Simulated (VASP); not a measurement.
Write the native input for VASP 6.6.1 that does the following.

- Task: relaxation of cell and atoms
- Functional: RPBE
- Potentials or basis: VASP PAW PBE potentials, release 64 (Ga_d, P)
- Cutoff: 600 eV
- k mesh: 8 × 8 × 4
- Occupations: fermi-dirac, width 0.05 eV
- Spin: no spin polarisation
- Further INCAR settings: ALGO = Normal; EDIFF = 1e-06; IBRION = 2; EDIFFG = -0.01; NSW = 40; ISIF = 3

The structure of GaP lies in POSCAR:

```
GaP
1.0
    3.8417188846      0.0000000000      0.0000000000
   -1.9208594423      3.3270261483      0.0000000000
    0.0000000000      0.0000000000      6.3329327300
Ga P
2 2
Direct
    0.3333333333      0.6666666667      0.0000544900
    0.6666666667      0.3333333333      0.5000544900
    0.3333333333      0.6666666667      0.3739455100
    0.6666666667      0.3333333333      0.8739455100
```

Measurements of this composition are mostly on another form, of space group No. 216.

One way to write it, as run:

INCAR

```
  PREC = Accurate
  ENCUT = 600
  EDIFF = 1E-6
  ISMEAR = -1
  SIGMA = 0.05
  LREAL = F
  LASPH = T
  NELM = 60
  ALGO = Normal
  ISIF = 3
  LWAVE = F
  LCHARG = F
  GGA = RP
  IBRION = 2
  NSW = 40
  EDIFFG = -0.01
```

KPOINTS

```
Automatic mesh
0
Gamma
  8 8 4
```

Potentials or basis: VASP PAW PBE potentials, release 64 (Ga_d, P).

Command:

```sh
$ cat potpaw_PBE.64/Ga_d/POTCAR potpaw_PBE.64/P/POTCAR > POTCAR
$ mpirun -np 1 vasp_std > vasp.out
```

It gave:

The relaxed volume is 21.41 Å³/atom, the relaxed cell is a = 3.917 Å, b = 3.917 Å, c = 6.448 Å, α = 90.00°, β = 90.00°, γ = 120.00° and the space group after relaxing (to 0.05 Å) is P6_3mc (No. 186). The energy gained by relaxing is 15.6 meV/atom. The ionic steps are 7, the pressure after relaxing is -0.1 GPa and the largest force after relaxing is 0.007 eV/Å. The band gap on the k mesh is 1.31 eV, direct.

Caveat: the PAW data sets were made with another functional, which shifts forces and pressure a little.

It took 2.5 min on 1 thread of Intel(R) Xeon(R) Platinum 8559C (Emerald Rapids) (shared host), peak memory 0.26 GiB.
